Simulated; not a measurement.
# Trial inputs on Na2Se

All trials start from this input:

```yaml
crystal:
  lattice:
    - [0.0, 3.3797755785, 3.3797755785]
    - [3.3797755785, 0.0, 3.3797755785]
    - [3.3797755785, 3.3797755785, 0.0]
  atoms:
    - { symbol: Na, position: [0.25, 0.25, 0.25] }
    - { symbol: Na, position: [0.75, 0.75, 0.75] }
    - { symbol: Se, position: [0.0, 0.0, 0.0] }
basis:
  ecutwfc: 420
kpoints:
  mp_grid: { grid: [4, 4, 4] }
hamiltonian:
  xc: pbe
scf:
  occupations: { method: gaussian, width: 0.1 }
output:
  forces: true
  stress: true
  eigenvalues: true
```

Command:

```bash
dft run input.yaml --threads 1 --pin off --max-ram 1331MiB --backend cpu --events-out ev --progress --plain --runs-dir out
```

The run converges in 6 SCF iterations on 8 irreducible k-points: pressure 1.04 GPa, gap on the sampled k-points 2.12 eV.

Settings here are deliberately varied, not converged. Each trial's input is given as a difference from the reference's; energies are extrapolated to zero smearing where there is one, and pressure is positive in compression. Charged cells sit in a uniform background, and their pressures hang on that convention.

Trial 1:

```diff
+total_charge: 2
 basis:
-  ecutwfc: 420
+  ecutwfc: "21 Ry"
+  ecutrho_ratio: 8
 scf:
-  occupations: { method: gaussian, width: 0.1 }
+  occupations: { method: tetrahedron_uncorrected }
 output:
+  dos: { method: smearing }
```

The run converges in 8 SCF iterations on 8 irreducible k-points: pressure 14.83 GPa (with the neutralising background of the charged cell), no gap. It warns that the printed bands weren't solved further after the SCF; that the cutoff lies under the recommended one, 420 eV for these potentials.

Trial 2 (one atom moved):

```diff
 crystal:
   atoms:
-    - { symbol: Se, position: [0.0, 0.0, 0.0] }
+    - { symbol: Se, position: [0.0295877634, -0.0295877634, 0.0295877634] }
 basis:
-  ecutwfc: 420
+  ecutwfc: 460
+  ecutrho_ratio: 2
 kpoints:
-  mp_grid: { grid: [4, 4, 4] }
+  mp_grid: { grid: [2, 2, 2] }
 hamiltonian:
+  dispersion: d3bj
 scf:
+  mixing: { algorithm: msr1, beta: 0.074, preconditioner: local_kerker }
+  convergence: { dr2_threshold: "1e-13 eV" }
+  max_iter: 55
```

The run converges in 13 SCF iterations on 4 irreducible k-points: pressure 0.71 GPa, largest force 0.546 eV/Å, gap on the sampled k-points 2.02 eV. It warns that the density cutoff lies under the recommended one.

Trial 3:

```diff
-basis:
-  ecutwfc: 420
+basis: {}
 scf:
-  occupations: { method: gaussian, width: 0.1 }
+  occupations: { method: tetrahedron_uncorrected }
+  algorithm: direct_min
+  max_iter: 72
 output:
+  dos: { method: smearing }
```

The program refuses the input:

```text
Error: inconsistent input (scf.algorithm, scf.occupations.method): direct minimisation with tetrahedron occupations — the free energy that is minimised is that of smeared or fixed occupations, and a tetrahedron fill has neither; use a smearing scheme or fixed occupations, or the default algorithm without scf.convergence.dm_fallback
```

Next try, with these keys changed back:

```diff
 scf:
-  algorithm: direct_min
```

The run converges in 6 SCF iterations on 8 irreducible k-points: the reference's energy to 0.01 meV per atom, pressure 1.04 GPa, gap on the sampled k-points 2.12 eV. It warns that the printed bands weren't solved further after the SCF.

Trial 4 (volume scaled):

```diff
 crystal:
   lattice:
-    - [0.0, 3.3797755785, 3.3797755785]
-    - [3.3797755785, 0.0, 3.3797755785]
-    - [3.3797755785, 3.3797755785, 0.0]
+    - [0.0, 3.4782705753, 3.4782705753]
+    - [3.4782705753, 0.0, 3.4782705753]
+    - [3.4782705753, 3.4782705753, 0.0]
 hamiltonian:
-  xc: pbe
+  xc: pbesol
 scf:
+  n_extra_bands: 8
```

The run converges in 7 SCF iterations on 8 irreducible k-points: pressure -1.70 GPa, gap on the sampled k-points 1.79 eV.

Trial 5:

```diff
 kpoints:
-  mp_grid: { grid: [4, 4, 4] }
+  mp_grid: { grid: [2, 3, 4] }
```

The run converges in 7 SCF iterations on 14 irreducible k-points: energy 22.8 meV per atom above the reference, pressure 1.19 GPa, largest force 0.005 eV/Å, gap on the sampled k-points 2.10 eV. It warns that the mesh lowers the symmetry.

Trial 6 (volume scaled):

```diff
 crystal:
   lattice:
-    - [0.0, 3.3797755785, 3.3797755785]
-    - [3.3797755785, 0.0, 3.3797755785]
-    - [3.3797755785, 3.3797755785, 0.0]
+    - [0.0, 3.5714825507, 3.5714825507]
+    - [3.5714825507, 0.0, 3.5714825507]
+    - [3.5714825507, 3.5714825507, 0.0]
 hamiltonian:
-  xc: pbe
+  xc: lda
 scf:
-  occupations: { method: gaussian, width: 0.1 }
+  occupations: { method: tetrahedron }
+  n_extra_bands: 3
+  max_iter: 30
+  convergence: { dr2_threshold: "1e-4 eV" }
```

The run converges in 4 SCF iterations on 8 irreducible k-points: pressure -3.89 GPa, gap on the sampled k-points 1.48 eV. It warns that the printed bands weren't solved further after the SCF; that the SCF threshold is loose for the forces; that the SCF threshold is loose for the stress; that forces and stress under tetrahedra may miss the energy's slope.

Wall times with 3 atoms in the input, where recorded: LDA single point, 1.9 s; PBE+D3(BJ) single point, 2.2 s; PBE single point (4 runs), 2.3 to 3 s each; PBEsol single point, 3.6 s. They ran on one thread (processor not recorded). Each time covers all that its run computed. The program was a development build.
